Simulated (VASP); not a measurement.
# BaSi2 (P-3m1) in VASP: a series of runs

Aim: see how the results for BaSi2 move with the level of theory and the settings. Levels: PBE+D3(BJ), PBEsol. Tasks: relaxation of cell and atoms.

All numbers are computed with VASP 6.6.1; they aren't measurements. Logs are shortened: lines on timing, memory, paths and dates and some standing lists are left out, and cuts for length are marked.

**1. Starting point**

It takes space group P-3m1 (No. 164, trigonal). The conventional cell has a = 4.034 Å, b = 4.034 Å, c = 5.259 Å, α = 90.00°, β = 90.00°, γ = 120.00°. Around Ba (site symmetry -3m) lie 12 Si at 3.29 to 3.75 Å. Si (site symmetry 3m) is surrounded by 3 Si at 2.41 Å.

The cell is a database's computed one.

**2. Relaxation of cell and atoms, PBE+D3(BJ)**

Input file INCAR:

```
SYSTEM = BaSi2
PREC     = Accurate       ! precision mode
ENCUT    = 600            ! plane-wave cutoff, eV
EDIFF    = 1E-7           ! SCF threshold, eV
ISMEAR   = 1              ! smearing method
SIGMA    = 0.1            ! smearing width, eV
LREAL    = .FALSE.        ! projectors in reciprocal space
LASPH    = .TRUE.         ! aspherical terms in the spheres
NELM     = 80             ! most SCF steps
ALGO     = Normal         ! electronic algorithm
ISIF     = 3              ! what is computed and relaxed
LWAVE    = .FALSE.        ! write WAVECAR
LCHARG   = .FALSE.        ! write CHGCAR
GGA      = PE             ! functional
IVDW     = 12             ! dispersion correction
IBRION   = 2              ! ionic algorithm
NSW      = 90             ! ionic steps
EDIFFG   = -0.005         ! ionic threshold
```

Input file KPOINTS:

```
regular mesh
0
G
  12 12 7
  0 0 0
```

Input file POSCAR:

```
BaSi2                                   
1.0
    4.0339926265      0.0000000000      0.0000000000
   -2.0169963133      3.4935400932      0.0000000000
    0.0000000000      0.0000000000      5.2589876254
  Ba              Si            
     1     2
Direct
     0.0000000000000000    0.0000000000000000    0.0000000000000000
     0.6666666699999979    0.3333333300000021    0.5591146982496210
     0.3333333300000021    0.6666666699999979    0.4408853017503788
```

Potentials or basis: VASP PAW PBE potentials, release 64 (Ba_sv, Si).

Launch:

```bash
$ cat potpaw_PBE.64/Ba_sv/POTCAR potpaw_PBE.64/Si/POTCAR > POTCAR
$ mpirun -np 1 vasp_std > vasp.out
```

OUTCAR:

```text
SYSTEM = BaSi2
   PREC = Accurate
   ENCUT = 600
   EDIFF = 1E-7
   ISMEAR = 1
   LREAL = .FALSE.
   LASPH = .TRUE.
   NELM = 80
   ISIF = 3
   GGA = PE
   IVDW = 12
   IBRION = 2
   NSW = 90
   EDIFFG = -0.005
 IVDW          = 12

 ion  position               nearest neighbor table
   1  0.000  0.000  0.000-   2 3.29   3 3.29   2 3.29   3 3.29   2 3.29   3 3.29   2 3.75   3 3.75
                             2 3.75   3 3.75   2 3.75   3 3.75
   2  0.667  0.333  0.559-   3 2.41   3 2.41   3 2.41   1 3.29   1 3.29   1 3.29   1 3.75   1 3.75
                             1 3.75
   3  0.333  0.667  0.441-   2 2.41   2 2.41   2 2.41   1 3.29   1 3.29   1 3.29   1 3.75   1 3.75
                             1 3.75

  LATTYP: Found a hexagonal cell.
 ALAT       =     4.0339926265
 C/A-ratio  =     1.3036681304

  Lattice vectors:

 A1 = (   4.0339926265,   0.0000000000,   0.0000000000)
 A2 = (  -2.0169963133,   3.4935400932,   0.0000000000)
 A3 = (   0.0000000000,   0.0000000000,   5.2589876254)

Analysis of symmetry for initial positions (statically):
=====================================================================
 Subroutine PRICEL returns:
 Original cell was already a primitive cell.

 Routine SETGRP: Setting up the symmetry group for a
 hexagonal supercell.

 Subroutine GETGRP returns: Found 12 space group operations
 (whereof 12 operations were pure point group operations)
 out of a pool of 24 trial point group operations.

The static configuration has the point symmetry D_3d.

Analysis of symmetry for dynamics (positions and initial velocities):
=====================================================================
 Subroutine PRICEL returns:
 Original cell was already a primitive cell.

 Routine SETGRP: Setting up the symmetry group for a
 hexagonal supercell.

 Subroutine GETGRP returns: Found 12 space group operations
 (whereof 12 operations were pure point group operations)
 out of a pool of 24 trial point group operations.

The dynamic configuration has the point symmetry D_3d.

 Subroutine INISYM returns: Found 12 space group operations
 (whereof 12 operations are pure point group operations),
 and found     1 'primitive' translations

----------------------------------------------------------------------------------------

                                     Primitive cell

  volume of cell :      74.1145

  direct lattice vectors                    reciprocal lattice vectors
     4.033992626  0.000000000  0.000000000     0.247893363  0.143121300  0.000000000
    -2.016996313  3.493540093  0.000000000     0.000000000  0.286242600  0.000000000
     0.000000000  0.000000000  5.258987625     0.000000000  0.000000000  0.190150666

  length of vectors
     4.033992626  4.033992627  5.258987625     0.286242600  0.286242600  0.190150666

  position of ions in fractional coordinates (direct lattice)
     0.000000000  0.000000000  0.000000000
     0.666666670  0.333333330  0.559114698
     0.333333330  0.666666670  0.440885302

  ion indices of the primitive-cell ions
   primitive index   ion index
                 1           1
                 2           2
                 3           3

----------------------------------------------------------------------------------------

 KPOINTS: regular mesh

Automatic generation of k-mesh.
 Grid dimensions read from file:
 generate k-points for:   12   12    7

 Generating k-lattice:

  Cartesian coordinates                     Fractional coordinates (reciprocal lattice)
     0.020657780  0.011926775  0.000000000     0.083333333  0.000000000  0.000000000
[... 75 lines left out ...]
   EFERMI_NEDOS =   21; number of points for ismear=-14 and -15
   IALGO  =     38    algorithm
   IMIX   =      4    mixing-type and parameters
     AMIX     =   0.40;   BMIX     =  1.00
     AMIX_MAG =   1.60;   BMIX_MAG =  1.00
  volume/ion in A,a.u.               =      24.70       166.72
  Fermi-wavevector in a.u.,A,eV,Ry     =   1.021405  1.930176 14.194527  1.043268
  Thomas-Fermi vector in A             =   2.155028
   LORBIT       =      0    0 simple, 1 ext, 2 COOP (PROOUT), +10 PAW based schemes
   GGA     = PE    functional components
   LHFCALC =     F    Hartree Fock is set to
   AEXX    =    0.0000 exact exchange contribution
   IVDW    =    12    specifies the selected vdW correction
   LEPSILON=     F    determine dielectric tensor
   LRPA    =     F    only Hartree local field effects (RPA)
 conjugate gradient relaxation of ions
 non-spin polarized calculation
 Methfessel and Paxton  Order N= 1 SIGMA  =   0.10
  energy-cutoff  :      600.00
  volume of cell :       74.11
 maximum number of plane-waves:      2514
   NGX = 17   NGY = 17   NGZ = 21

--------------------------------------- Ionic step        1  -------------------------------------------

 number of electron      18.0000000 magnetization

 Free energy of the ion-electron system (eV)
  ---------------------------------------------------
  ext. energy  EPLUGINS =         0.00000000
  ---------------------------------------------------
  free energy    TOTEN  =       -13.76156543 eV

  energy without entropy =      -13.76154422  energy(sigma->0) =      -13.76155836

------------------------ aborting loop because EDIFF is reached ----------------------------------------

 Edisp (eV)   -1.00581

 E8    (eV) :    -0.4894

  FORCE on cell =-STRESS in cart. coord.  units (eV):
  Direction    XX          YY          ZZ          XY          YZ          ZX
  --------------------------------------------------------------------------------------
  -------------------------------------------------------------------------------------
  Total       0.01530     0.01530    -0.01505    -0.00000    -0.00000    -0.00000
  in kB       0.33078     0.33078    -0.32535    -0.00000    -0.00000    -0.00000
  external pressure =        0.11 kB  Pullay stress =        0.00 kB

 VOLUME and BASIS-vectors are now :
 -----------------------------------------------------------------------------
  energy-cutoff  :      600.00
  volume of cell :       74.11
      direct lattice vectors                 reciprocal lattice vectors
     4.033992626  0.000000000  0.000000000     0.247893363  0.143121300  0.000000000
    -2.016996313  3.493540093  0.000000000     0.000000000  0.286242600  0.000000000
     0.000000000  0.000000000  5.258987625     0.000000000  0.000000000  0.190150666

 POSITION                                       TOTAL-FORCE (eV/Angst)
 -----------------------------------------------------------------------------------
      0.00000      0.00000      0.00000         0.000000      0.000000      0.000000
      2.01700      1.16451      2.94038         0.000000     -0.000000     -0.001863
     -0.00000      2.32903      2.31861        -0.000000      0.000000      0.001863
 -----------------------------------------------------------------------------------
    total drift:                               -0.000000      0.000000     -0.000000

  FREE ENERGIE OF THE ION-ELECTRON SYSTEM (eV)
  ---------------------------------------------------
  free  energy   TOTEN  =       -14.7673709310 eV

  energy  without entropy=      -14.7673497180  energy(sigma->0) =      -14.76736386

--------------------------------------- Ionic step        2  -------------------------------------------

 number of electron      18.0000000 magnetization

 Free energy of the ion-electron system (eV)
  ---------------------------------------------------
  ext. energy  EPLUGINS =         0.00000000
  ---------------------------------------------------
  free energy    TOTEN  =       -13.76186974 eV

  energy without entropy =      -13.76184687  energy(sigma->0) =      -13.76186211

 E-fermi :   5.3740     XC(G=0):  -9.6070

 val. band max:        5.3727271095   @ k =   0.0000   0.0833   0.2857
 cond. band min:       5.3814684480   @ k =   0.2500   0.0833   0.1429
 fundamental gap:      0.0087413386
 Fermi energy:         5.3739816955

 k-point     1 :       0.0000    0.0000    0.0000
  band No.  band energies     occupation
      1     -22.4383      2.00000
      2      -7.9597      2.00000
      3      -7.2801      2.00000
      4      -7.2801      2.00000
      5      -5.7773      2.00000
      6       2.4906      2.00000
      7       3.4093      2.00000
      8       3.4093      2.00000
      9       4.2581      2.00000
     10       5.5902     -0.00914
     11       7.3862      0.00000
     12       7.3862      0.00000
     13       8.7753      0.00000
[... 354 lines left out ...]
  band No.  band energies     occupation
      1     -22.4118      2.00000
      2      -8.0046      2.00000
      3      -7.5941      2.00000
      4      -7.3369      2.00000
      5      -5.2119      2.00000
      6       1.3952      2.00000
      7       2.3541      2.00000
      8       3.0629      2.00000
      9       4.7535      2.00000
     10       6.4583     -0.00000
     11       7.3733     -0.00000
     12       7.9314      0.00000
     13       8.0812      0.00000

 [... further k-points ...]

------------------------ aborting loop because EDIFF is reached ----------------------------------------

 Edisp (eV)   -1.00551

 E8    (eV) :    -0.4893

  FORCE on cell =-STRESS in cart. coord.  units (eV):
  Direction    XX          YY          ZZ          XY          YZ          ZX
  --------------------------------------------------------------------------------------
  -------------------------------------------------------------------------------------
  Total      -0.00117    -0.00117    -0.01380     0.00000     0.00000     0.00000
  in kB      -0.02522    -0.02522    -0.29828     0.00000     0.00000     0.00000
  external pressure =       -0.12 kB  Pullay stress =        0.00 kB

 VOLUME and BASIS-vectors are now :
 -----------------------------------------------------------------------------
  energy-cutoff  :      600.00
  volume of cell :       74.13
      direct lattice vectors                 reciprocal lattice vectors
     4.034985234 -0.000000000 -0.000000000     0.247832382  0.143086092  0.000000000
    -2.017492617  3.494399717 -0.000000000     0.000000000  0.286172184  0.000000000
    -0.000000000 -0.000000000  5.257714857     0.000000000  0.000000000  0.190196697

 POSITION                                       TOTAL-FORCE (eV/Angst)
 -----------------------------------------------------------------------------------
      0.00000     -0.00000     -0.00000        -0.000000      0.000000      0.000000
      2.01749      1.16480      2.93958         0.000000      0.000000     -0.002355
     -0.00000      2.32960      2.31814        -0.000000     -0.000000      0.002355
 -----------------------------------------------------------------------------------
    total drift:                                0.000000      0.000000      0.000000

  FREE ENERGIE OF THE ION-ELECTRON SYSTEM (eV)
  ---------------------------------------------------
  free  energy   TOTEN  =       -14.7673777099 eV

  energy  without entropy=      -14.7673548455  energy(sigma->0) =      -14.76737009

 reached required accuracy - stopping structural energy minimisation
```

It took 48 s on 1 thread of Intel Xeon 6975P-C (Granite Rapids), shared host; peak memory 0.31 GiB.

What came out:

```yaml
Free_energy: -14.7674 eV
Relaxed_volume: 24.71 Å³/atom
Relaxed_cell: a = 4.035 Å, b = 4.035 Å, c = 5.258 Å, α = 90.00°, β = 90.00°, γ = 120.00°
Space_group_after_relaxing_to_0.05_Å: P-3m1 (No. 164)
Energy_gained_by_relaxing: 0.0 meV/atom
Ionic_steps: 2
Pressure_after_relaxing: 0.0 GPa
Band_gap_on_the_k_mesh: none (metal or under the smearing width)
Dispersion_energy_per_atom: -0.335 eV
```

Forces in eV/Å, atoms in the order of the input:
```
Ba   0.000  0.000  0.000
Si   0.000  0.000 -0.002
Si   0.000  0.000  0.002
```

Final structure:
```
CELL_PARAMETERS angstrom
4.03499 0.00000 0.00000
-2.01749 3.49440 0.00000
0.00000 0.00000 5.25771
ATOMIC_POSITIONS crystal
Ba 0.00000 0.00000 0.00000
Si 0.66667 0.33333 0.55910
Si 0.33333 0.66667 0.44090
```

Levels at points of the mesh, in eV from the Fermi level:
| k point | band 6 | band 7 | band 8 | band 9 | band 10 | band 11 | band 12 | band 13 |
| --- | --- | --- | --- | --- | --- | --- | --- | --- |
| (0.00, 0.00, 0.00) | -2.88 | -1.96 | -1.96 | -1.12 | 0.22 | 2.01 | 2.01 | 3.40 |
| (0.50, 0.00, 0.00) | -7.67 | -3.22 | -2.93 | -0.93 | -0.02 | 1.35 | 2.13 | 4.15 |

Caveat: pairwise dispersion overbinds metals, which lowers pressure and volume. Spin-orbit coupling is left out, which matters for the levels of Ba.

(Part 1 of 2 ends here.)
